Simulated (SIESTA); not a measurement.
# HgS: equation of state with LDA

Crystal: HgS.

```
Hg S
1.0
     0.00000    2.92585    2.92585
     2.92585    0.00000    2.92585
     2.92585    2.92585    0.00000
Hg S
1 1
Cartesian
  0.0000 0.0000 0.0000
  4.3888 4.3888 4.3888
```

Measurements of this composition are mostly on another form, of space group No. 152.

| Item | Value |
| --- | --- |
| Program | SIESTA 5.4.2 |
| Task | equation of state |
| Functional | LDA |
| Potentials or basis | PseudoDojo 0.4 standard (PBE files, fully relativistic) |
| Basis | DZP (energy shift 0.002 Ry) |
| Grid cutoff | 800 Ry |
| Energy shift | 0.002 Ry |
| k mesh | 6 × 6 × 6 |
| Occupations | fermi-dirac, width 0.05 eV |
| Spin | non-collinear spin, zero start, spin-orbit coupling |
| Starting moments | [[0.0, 0.0, 0.0], [0.0, 0.0, 0.0]] μB |

The equilibrium volume is 24.05 Å³/atom. The bulk modulus is 75 GPa and the pressure derivative of the bulk modulus is 4.5.

Energy against volume, from the lowest point:
```tsv
volume (Å³/atom)	energy (meV/atom)
23.544	2.57
24.045	0.00
24.546	2.33
25.047	9.09
25.548	19.73
26.049	33.84
26.550	51.14
```

All runs of the series together: 12 min on 1 thread of Intel(R) Xeon(R) Processor @ 2.50GHz (Skylake/Cascade Lake), with other jobs on the host.

Caveat: semicore shells carry a single zeta, which can move pressures by several GPa and volumes by a few percent; the potentials were made for another functional, which shifts forces and pressure; the basis of atomic orbitals isn't converged, which shifts pressures, moduli and gaps. LDA usually gives volumes a few per cent too small.
